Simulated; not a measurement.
# EuS (Fm-3m): a series of runs

Aim: see how the results for EuS move with the level of theory and the settings. Levels: revPBE, BLYP, r2SCAN. Tasks: band structure.

Program: an electronic-structure code. These are calculated values, not measurements. Logs are shortened: lines on timing, memory, paths and dates and some standing lists are left out, and cuts for length are marked.

**The experiment to reproduce.**

From “Crystal-field mediated electronic transitions of EuS up to 35 GPa”, 2022, pmc:8786971, for a powder of EuS at 300 K: band gap 1.72 eV (optical).

How close the calculation comes is told below.

## Step 1: Starting point

Symmetry: Fm-3m, No. 225, cubic system. Conventional cell: a = 5.957 Å, b = 5.957 Å, c = 5.957 Å, α = 90.00°, β = 90.00°, γ = 90.00°. Around Eu (site symmetry m-3m) lie 6 S at 2.98 Å. Around S (site symmetry m-3m) lie 6 Eu at 2.98 Å.

## Step 2: Band structure, revPBE, collinear spin, ferromagnetic start

input.yaml

```yaml
crystal:
  lattice:
    - [0.0, 2.9785, 2.9785]
    - [2.9785, 0.0, 2.9785]
    - [2.9785, 2.9785, 0.0]
  atoms:
    - { symbol: Eu, position: [0.0, 0.0, 0.0], spin: 7.0 }
    - { symbol: S, position: [0.5, 0.5, 0.5] }
hamiltonian:
  xc: revpbe
  pseudopotentials: { kind: paw }
magnetization:
  spin_polarized: true
kpoints:
  mp_grid: { grid: [8, 8, 8] }
  band_path:
    path:
      - [[0.0, 0.0, 0.0], [0.5, 0.0, 0.5], [0.5, 0.25, 0.75], [0.375, 0.375, 0.75], [0.0, 0.0, 0.0], [0.5, 0.5, 0.5], [0.625, 0.25, 0.625], [0.5, 0.25, 0.75], [0.5, 0.5, 0.5], [0.375, 0.375, 0.75]]
      - [[0.625, 0.25, 0.625], [0.5, 0.0, 0.5]]
    npoints: 14
scf:
  occupations: { method: fermi_dirac, width: 0.05 }
  n_extra_bands: 6
output:
  forces: true
  stress: true
  eigenvalues: true
  fatbands: false
```

Potentials or basis: built-in PAW.

The run is started by

```
$ dft run input.yaml --threads 2 --pin off --max-ram 5632MiB --backend cpu --events-out ev --progress --plain --runs-dir out
```

Output:

```text
Warning: the band count 18 (scf.n_extra_bands) hosts the net moment |M| = 7.0000 μB (N_el = 23) but caps the reachable moment at 2·n_bands − N_el = 13.0000 μB, below the 19 bands that the automatic rule leaves for it — a moment growing past the seed, or the majority channel's smearing tail, pins there with fewer empty majority states than that count leaves; raise or omit scf.n_extra_bands unless the cap is intended
Warning: RAYON_NUM_THREADS=2 ignored (pool sized by the plan → 2); use --threads N
scf.n_extra_bands = 6 over 12 filled bands (N_el = 23.0): the run solves 18 bands
Engine: dft, x86_64-unknown-linux-gnu
Pseudopotentials: kind: paw
Pseudopotential: Eu, paw, valence charge 17, recommended cutoff 420 eV (normal), Eu.paw
Pseudopotential: S, paw, valence charge 6, recommended cutoff 420 eV (normal), S.paw
Functional definition: revPBE
  parameter kappa = 1.245
  parameter beta = 0.06672455060314922
  exchange = pbe_x(kappa = kappa, mu = beta*pi^2/3)
  correlation = pbe_c(beta = beta)
Crystal: 2 atoms, lattice volume = 52.847 Å³
Basis set: ecut = 420 eV, 1037 PW (Γ), exchange–correlation on 60×60×60 points (8 copies of the dense FFT grid, shifted against one another)
Bands: 18, of which v1, the nominal top of the filled ones, is band 12 counted from 1 (11 counted from 0)
Symmetry: 48 space group operations
Space group: Fm-3m (ITA 225), of the structure as read, at distance tolerance 3.8e-5 Å
Magnetic group: BNS 225.116 (UNI 1618), of the structure as read, at distance tolerance 3.8e-5 Å
k-points: 29 of 512
Non-local potential: Eu, projectors of the file, l = 0: 3, l = 1: 2, l = 2: 2, l = 3: 3
Non-local potential: S, projectors of the file, l = 0: 2, l = 1: 2, l = 2: 2
PAW form: soft (Blöchl's): semilocal exchange-correlation on the pseudo side does not see the compensation charge
PAW frozen core: Eu, regenerated for the run's functional, and the local potential with it (the file was generated under x = pbe(κ = 0.804, μ = 0.2195149727645171), c = pbe(β = 0.06672455060314922))
PAW frozen core: S, regenerated for the run's functional, and the local potential with it (the file was generated under x = pbe(κ = 0.804, μ = 0.2195149727645171), c = pbe(β = 0.06672455060314922))
PAW one-centre angular grid: Eu, 590 points (default); XC on 64 Gauss nodes
PAW one-centre angular grid: S, 110 points (default); XC on 64 Gauss nodes
Initial density: superposition of atomic densities (chi_scale 0.1, normalization cell)
Starting moments: Σ|m| = 7 μB on 1 of 2 sites
Initial wavefunctions: pseudopotential atomic-orbital guess
Functional: x = revpbe(κ = 1.245, μ = 0.2195149727645171), c = pbe(β = 0.06672455060314922)
SCF iter   1: F=—  HF=-9682.122950 eV  |F-HF|=—  |Δ(HF+E_count)|=         —  Δρ=4.04e-2 (↑4.04e-2 ↓2.38e-2)  dr2=1.01e0  dr2_m=3.69e-1  M=6.826 μB ∫|m|=6.923 μB  β_m=0.30  ethr=3.10e-3  ⟨swp⟩=5.9  Hψ=4960  notcnv=0
Mixer restart at iter 1: flushing history
preconditioner: auto → Kerker (q_TF=auto, 2.375 Å⁻¹)  [metal: Δε(μ)=0.027 eV  Ē_g=12.049 eV  σ=0.050 eV  W_gap=0.14  n_scr=14 (ndim 8)  ℏωp=23.4 eV  f_vac=0.000  D(μ)=4.08/eV (n_scr^D=58)]
spin=Collinear: Kerker preconditioning applied to the charge; magnetization (m = ρ↑ − ρ↓) channel mixes plain (no charge-response kernel on spin).
SCF iter   2: F=—  HF=-9682.336185 eV  |F-HF|=—  |Δ(HF+E_count)|=   2.13e-1  Δρ=2.71e-2 (↑2.71e-2 ↓1.70e-2)  dr2=5.23e-1  dr2_m=1.69e-1  M=6.836 μB ∫|m|=6.936 μB  β_m=0.55  ethr=3.10e-3  ⟨swp⟩=2.3  Hψ=1997  notcnv=0  defer=48
SCF iter   3: F=—  HF=-9682.770582 eV  |F-HF|=—  |Δ(HF+E_count)|=   4.34e-1  Δρ=1.53e-2 (↑1.53e-2 ↓4.75e-3)  dr2=1.35e-1  dr2_m=3.20e-2  M=6.893 μB ∫|m|=7.017 μB  β_m=0.64  ethr=2.27e-3  ⟨swp⟩=3.1  Hψ=2052  notcnv=0  defer=53
SCF iter   4: F=—  HF=-9682.980775 eV  |F-HF|=—  |Δ(HF+E_count)|=         —  Δρ=6.47e-3 (↑6.47e-3 ↓2.79e-3)  dr2=5.16e-2  dr2_m=3.10e-3  M=6.959 μB ∫|m|=7.091 μB  β_m=0.64  ethr=5.88e-4  ⟨swp⟩=3.0  Hψ=2552  notcnv=0  defer=59
Mixer restart at iter 4: flushing history
SCF iter   5: F=—  HF=-9683.026933 eV  |F-HF|=—  |Δ(HF+E_count)|=   4.62e-2  Δρ=4.30e-3 (↑4.30e-3 ↓1.88e-3)  dr2=2.75e-2  dr2_m=1.19e-3  M=6.973 μB ∫|m|=7.108 μB  β_m=0.65  ethr=2.24e-4  ⟨swp⟩=3.1  Hψ=1881  notcnv=0  defer=62
SCF iter   6: F=—  HF=-9683.053683 eV  |F-HF|=—  |Δ(HF+E_count)|=   2.68e-2  Δρ=1.02e-3 (↑1.02e-3 ↓8.60e-4)  dr2=3.27e-3  dr2_m=2.62e-5  M=6.988 μB ∫|m|=7.129 μB  β_m=0.91  ethr=1.19e-4  ⟨swp⟩=3.3  Hψ=2554  notcnv=0  defer=59
SCF iter   7: F=—  HF=-9683.055050 eV  |F-HF|=—  |Δ(HF+E_count)|=   1.37e-3  Δρ=1.12e-3 (↑1.12e-3 ↓3.17e-4)  dr2=7.53e-4  dr2_m=1.21e-4  M=6.989 μB ∫|m|=7.131 μB  β_m=0.86  ethr=1.42e-5  ⟨swp⟩=2.5  Hψ=2107  notcnv=0  defer=61
SCF iter   8: F=—  HF=-9683.055198 eV  |F-HF|=—  |Δ(HF+E_count)|=   1.48e-4  Δρ=5.23e-4 (↑5.23e-4 ↓2.02e-4)  dr2=2.28e-4  dr2_m=2.89e-5  M=6.989 μB ∫|m|=7.131 μB  β_m=0.79  ethr=3.27e-6  ⟨swp⟩=2.3  Hψ=2050  notcnv=0  defer=61
SCF iter   9: F=—  HF=-9683.055352 eV  |F-HF|=—  |Δ(HF+E_count)|=   1.54e-4  Δρ=1.31e-4 (↑1.31e-4 ↓9.54e-5)  dr2=3.15e-5  dr2_m=1.02e-6  M=6.989 μB ∫|m|=7.132 μB  β_m=0.89  ethr=9.93e-7  ⟨swp⟩=2.4  Hψ=1915  notcnv=0  defer=61
SCF iter  10: F=—  HF=-9683.056116 eV  |F-HF|=—  |Δ(HF+E_count)|=   7.63e-4  Δρ=3.35e-5 (↑3.35e-5 ↓3.06e-5)  dr2=2.69e-6  dr2_m=7.17e-8  M=6.989 μB ∫|m|=7.133 μB  β_m=0.95  ethr=1.37e-7  ⟨swp⟩=2.1  Hψ=1648  notcnv=0  defer=61
SCF iter  11: F=—  HF=-9683.056121 eV  |F-HF|=—  |Δ(HF+E_count)|=   5.09e-6  Δρ=1.10e-5 (↑1.10e-5 ↓7.35e-6)  dr2=1.95e-7  dr2_m=1.16e-8  M=6.989 μB ∫|m|=7.133 μB  β_m=0.96  ethr=1.17e-8  ⟨swp⟩=2.1  Hψ=1574  notcnv=0  defer=61
SCF iter  12: F=—  HF=-9683.056121 eV  |F-HF|=—  |Δ(HF+E_count)|=   2.70e-7  Δρ=5.24e-6 (↑5.24e-6 ↓1.15e-6)  dr2=1.59e-8  dr2_m=3.09e-9  M=6.990 μB ∫|m|=7.133 μB  β_m=0.98  ethr=8.47e-10  ⟨swp⟩=2.0  Hψ=1561  notcnv=0  defer=61
SCF iter  13: F=-9683.056121 eV  HF=-9683.056121 eV  |F-HF|=2.28e-9  |Δ(HF+E_count)|=   2.02e-8  Δρ=2.09e-6 (↑2.09e-6 ↓1.61e-7)  dr2=2.37e-9  dr2_m=4.96e-10  M=6.990 μB ∫|m|=7.133 μB  ethr=6.93e-11  ⟨swp⟩=5.6  Hψ=4455  notcnv=0
SCF 1 converged in 13 iterations: F = -9683.056121 eV  dr2 = 2.37e-9
NSCF: frozen V_eff on 142 k-points
SCF converged after 13 iterations
Magnetization: 6.9895 μB (14.9948 up, 8.0052 down)
Absolute magnetization: 7.1334 μB (∫|ρ↑−ρ↓|, with the PAW one-centre terms)
Spin contamination: 0.0115 ħ² per cell (⟨S²⟩ above its minimum at these occupations)
Per-site moments (μB) at R_I (Å): [(6.767544791145692, 1.22863125), (-0.06595378577559058, 1.22863125)]
Free energy (F): -9683.056121 eV
Harris-Foulkes:  -9683.056121 eV  (|F-HF|=2.28e-9)
Internal energy: -9683.047411 eV  (E = F + TS)
E sigma→0 (E₀):  -9683.051766 eV
Entropy (-TS):   -0.008710 eV (-4.355 meV/atom)
Fermi energy:    10.459473 eV
--- Per-component energies (eV) ---
  E_band       = -5.654273
  E_kinetic    = 460.453277
  E_local      = -2149.997437  (includes V_loc(G=0)·N_el)
  E_nonlocal   = 498.716873
  E_hartree    = 851.405175
  E_xc         = -276.859049
  E_vxc        = -292.875947  (∫ρ·V_xc dr)
  E_paw        = -6997.002850  (= ΣΔE_a)
  E_vpaw       = -224.764026  (= ΣTr[D̂ρ^β])
  E_aug_tail   = 0.000002  (compensation charges beyond the density's cutoff)
  E_ewald      = -2069.644683
  E_core_change = -0.118718  (= ΣΔE_core)
  E_smearing   = -0.008710  (= −TS)
  E_closure    = -0.000000  (closes the sum)
  Σ components = -9683.056121   (vs F -9683.056121, Δ=0.00e0)
--- Forces (eV/Å), atoms counted from 1 ---
  atom   1  Eu    -0.00000000     0.00000000    -0.00000000
  atom   2  S      0.00000000    -0.00000000     0.00000000
  max |Σ_I F_I| component: 6.02e-30 eV/Å
--- Stress (GPa, compression-positive) ---
       -0.815745      -0.000000      -0.000000
        0.000000      -0.815745       0.000000
       -0.000000      -0.000000      -0.815745
  P = ⅓ Tr σ = -0.8157 GPa (-8.157 kbar)
--- Band table (eV; the first three rows and the last of 58) ---
  k-point 0 ↑: bands = ["-31.0675", "-9.7631", "-9.7631", "-9.7631", "-3.0321", "7.6607", "7.6607", "7.6607", "10.0075", "10.1645", "10.1645", "10.1645", "10.4803", "10.4803", "10.4803", "11.3313", "11.5678", "11.5678"]
  k-point 1 ↑: bands = ["-31.0656", "-9.8139", "-9.7667", "-9.7667", "-2.9146", "7.1213", "7.4627", "7.4627", "10.0006", "10.1353", "10.1353", "10.1652", "10.3091", "10.3470", "10.3470", "11.6079", "11.8596", "11.8596"]
  k-point 2 ↑: bands = ["-31.0611", "-9.9321", "-9.7753", "-9.7753", "-2.6263", "6.1440", "7.0538", "7.0538", "9.9892", "10.0842", "10.0842", "10.1668", "10.1911", "10.2045", "10.2045", "11.9435", "12.5818", "12.5818"]
  k-point 28 ↓: bands = ["-27.9282", "-7.6420", "-7.6420", "-7.6076", "-2.4631", "6.4839", "6.8969", "6.8969", "12.7524", "12.7524", "14.6111", "14.6999", "14.7434", "14.7434", "14.8913", "15.1374", "15.1374", "15.1691"]
```

Run time: 4.4 s. Hardware: 2 threads of Intel Xeon Platinum 8488C (Sapphire Rapids), shared host; peak memory 0.51 GiB.

Results:

```yaml
Free_energy: -9683.0561 eV
Pressure: -0.8 GPa
Band_gap_on_the_k_mesh: none (metal or under the smearing width)
Net_moment: 6.99 μB per cell
Absolute_moment: 7.13 μB per cell
Site_moments: Eu +6.77; S -0.07 μB
```

Levels at the corners of the path, in eV from the Fermi level:
Spin up:
| point | band 12 | band 13 | band 14 | band 15 | band 16 | band 17 | band 18 |
| --- | --- | --- | --- | --- | --- | --- | --- |
| Γ | -0.29 | 0.02 | 0.02 | 0.02 | 0.87 | 1.11 | 1.11 |
| X | -0.35 | -0.35 | -0.31 | -0.13 | -0.13 | 3.09 | 3.30 |
| W | -0.36 | -0.33 | -0.31 | -0.28 | 1.93 | 1.93 | 3.61 |
| K | -0.35 | -0.34 | -0.31 | -0.25 | 0.81 | 3.66 | 4.06 |
| Γ | -0.29 | 0.02 | 0.02 | 0.02 | 0.87 | 1.11 | 1.11 |
| L | -0.34 | -0.34 | -0.30 | -0.29 | 2.94 | 3.24 | 3.68 |
| U | -0.35 | -0.34 | -0.31 | -0.25 | 0.81 | 3.66 | 4.06 |
| W | -0.36 | -0.33 | -0.31 | -0.28 | 1.93 | 1.93 | 3.61 |
| L | -0.34 | -0.34 | -0.30 | -0.29 | 2.94 | 3.24 | 3.68 |
| K | -0.35 | -0.34 | -0.31 | -0.25 | 0.81 | 3.66 | 4.06 |
| U | -0.35 | -0.34 | -0.31 | -0.25 | 0.81 | 3.66 | 4.06 |
| X | -0.35 | -0.35 | -0.31 | -0.13 | -0.13 | 3.09 | 3.30 |
Spin down:
```csv
point,band 6,band 7,band 8,band 9,band 10,band 11
Γ,-2.66,-2.66,-2.66,1.57,1.91,1.91
X,-3.76,-3.00,-3.00,-0.06,3.97,4.02
W,-3.98,-3.56,-3.56,2.29,2.29,4.15
K,-3.96,-3.69,-3.40,1.21,3.75,4.10
Γ,-2.66,-2.66,-2.66,1.57,1.91,1.91
L,-5.12,-3.77,-3.77,2.91,4.02,4.02
U,-3.96,-3.69,-3.40,1.21,3.75,4.10
W,-3.98,-3.56,-3.56,2.29,2.29,4.15
L,-5.12,-3.77,-3.77,2.91,4.02,4.02
K,-3.96,-3.69,-3.40,1.21,3.75,4.10
U,-3.96,-3.69,-3.40,1.21,3.75,4.10
X,-3.76,-3.00,-3.00,-0.06,3.97,4.02
```

Caveat: spin-orbit coupling is left out, which moves the levels of the heavy elements; a cell with one magnetic atom can't hold antiferromagnetic order, which such compounds often take; without U or exact exchange the f levels are misplaced, which can close gaps and shift moments and volumes; the PAW data sets come from PBE, with cores solved anew for the run's functional, which leaves a small shift of forces and pressure. The state reached can hang on the start; a lower one may exist.

## Step 3: Band structure, BLYP, collinear spin, ferromagnetic start

Edit input.yaml of step 2 so:

```diff
@@ -9,3 +9,3 @@
 hamiltonian:
-  xc: revpbe
+  xc: blyp
   pseudopotentials: { kind: paw }
```

Potentials or basis: built-in PAW.

The run is started by

```
$ dft run input.yaml --threads 2 --pin off --max-ram 5632MiB --backend cpu --events-out ev --progress --plain --runs-dir out
```

It took 4.6 s on 2 threads of Intel Xeon Platinum 8488C (Sapphire Rapids), shared host; peak memory 0.52 GiB.

Results (log left out):

| Item | Value |
| --- | --- |
| Free energy | -9698.5208 eV |
| Pressure | 0.7 GPa |
| Band gap on the k mesh | none (metal or under the smearing width) |
| Net moment | 6.98 μB per cell |
| Absolute moment | 7.07 μB per cell |
| Site moments | Eu +6.77; S -0.04 μB |

Levels at the corners of the path, in eV from the Fermi level:
Spin up:
```tsv
point	band 12	band 13	band 14	band 15	band 16	band 17	band 18
Γ	-0.29	0.02	0.02	0.02	1.03	1.09	1.09
X	-0.34	-0.34	-0.31	-0.12	-0.12	3.01	3.29
W	-0.36	-0.32	-0.31	-0.28	1.95	1.95	3.55
K	-0.34	-0.34	-0.31	-0.24	0.86	3.63	3.97
Γ	-0.29	0.02	0.02	0.02	1.03	1.09	1.09
L	-0.33	-0.33	-0.30	-0.28	3.22	3.24	3.57
U	-0.34	-0.34	-0.31	-0.24	0.86	3.63	3.97
W	-0.36	-0.32	-0.31	-0.28	1.95	1.95	3.55
L	-0.33	-0.33	-0.30	-0.28	3.22	3.24	3.57
K	-0.34	-0.34	-0.31	-0.24	0.86	3.63	3.97
U	-0.34	-0.34	-0.31	-0.24	0.86	3.63	3.97
X	-0.34	-0.34	-0.31	-0.12	-0.12	3.01	3.29
```
Spin down:
```tsv
point	band 4	band 5	band 6	band 7	band 8	band 9	band 10	band 11	band 12	band 13
Γ	-18.09	-13.53	-2.69	-2.69	-2.69	1.44	1.72	1.72	1.72	2.61
X	-18.21	-13.21	-3.78	-3.03	-3.03	-0.19	3.81	3.82	4.02	4.08
W	-18.27	-12.97	-4.02	-3.59	-3.59	2.14	2.14	3.97	4.07	4.11
K	-18.18	-12.98	-4.00	-3.71	-3.44	1.08	3.59	3.91	3.99	4.12
Γ	-18.09	-13.53	-2.69	-2.69	-2.69	1.44	1.72	1.72	1.72	2.61
L	-18.12	-12.60	-5.17	-3.82	-3.82	2.85	3.85	3.85	3.92	4.15
U	-18.18	-12.98	-4.00	-3.71	-3.44	1.08	3.59	3.91	3.99	4.12
W	-18.27	-12.97	-4.02	-3.59	-3.59	2.14	2.14	3.97	4.07	4.11
L	-18.12	-12.60	-5.17	-3.82	-3.82	2.85	3.85	3.85	3.92	4.15
K	-18.18	-12.98	-4.00	-3.71	-3.44	1.08	3.59	3.91	3.99	4.12
U	-18.18	-12.98	-4.00	-3.71	-3.44	1.08	3.59	3.91	3.99	4.12
X	-18.21	-13.21	-3.78	-3.03	-3.03	-0.19	3.81	3.82	4.02	4.08
```

Caveat: spin-orbit coupling is left out, which moves the levels of the heavy elements; a cell with one magnetic atom can't hold antiferromagnetic order, which such compounds often take; without U or exact exchange the f levels are misplaced, which can close gaps and shift moments and volumes; the PAW data sets come from PBE, with cores solved anew for the run's functional, which leaves a small shift of forces and pressure. The state reached can hang on the start; a lower one may exist.

[end of part 1 of 2]
